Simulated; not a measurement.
**HfS: do energies and stresses tell the same story?**

Method: DFT PBE, scalar-relativistic, plane waves, PAW.

Cutoff 420 eV; k points 12×12×12 on the computed 2-atom cell (Γ-centred); Gaussian smearing, width 0.10 eV; no spin polarisation.

Relaxed cell: P-6m2, a = 3.399 Å, b = 3.399 Å, c = 3.451 Å, α = 90.00°, β = 90.00°, γ = 120.00°, 2 atoms in the primitive cell. Whether it is the stable form of this composition wasn't checked.

Energies at zero smearing and pressures from the stress tensor, at volumes with shape and atoms relaxed:
```tsv
V (Å³/atom)	E − E(first) (meV/atom)	P (GPa)
15.189	0.00	24.91
15.707	-67.70	17.16
16.225	-112.20	10.52
16.743	-136.82	4.85
17.261	-144.45	0.00
17.779	-137.57	-4.15
18.296	-118.30	-7.68
18.987	-76.44	-11.60
```

Task: Check P = −dE/dV between neighbouring volumes, and get the bulk modulus from the pressures alone.

Result: With 1 eV/Å³ = 160.2 GPa:
```
middle V (Å³/atom)  −ΔE/ΔV (GPa) mean P (GPa)
            15.448        20.946        21.033
            15.966        13.768        13.841
            16.484         7.619         7.687
            17.002         2.361         2.424
            17.520        -2.129        -2.074
            18.037        -5.963        -5.915
            18.642        -9.713        -9.643
```

The two differ by 0.09 GPa at most. The mean of two end pressures misses the average over a step by about ΔV² P″/12, up to 0.10 GPa here; with that taken off 0.01 GPa remains. Around V = 17.261 Å³/atom, the two neighbours give B = −V ΔP/ΔV = 17.261 × 9.00 / 1.036 = 149.9 GPa, against B0 = 149.1 GPa from the Birch–Murnaghan fit of the energies.

Spin–orbit coupling is left out, which can shift energies with elements as heavy as these.

Wall-clock times with 2 atoms in the input, where recorded: PBE single point, 21 s on one thread of Intel Xeon 6975P-C (Granite Rapids); PBE fixed-volume relaxation (4 runs), 33 to 45 s each on one thread of Intel Xeon at 2.7 GHz; PBE cell relaxation, 92 s on one thread of AMD EPYC 7571. Launch command: `dft run input.yaml --threads 1 --pin off --max-ram 2560MiB --backend cpu --events-out ev --progress --plain --runs-dir out`. This isn't a like-for-like benchmark. The hosts were shared, so the times are rough. The program was a development build.
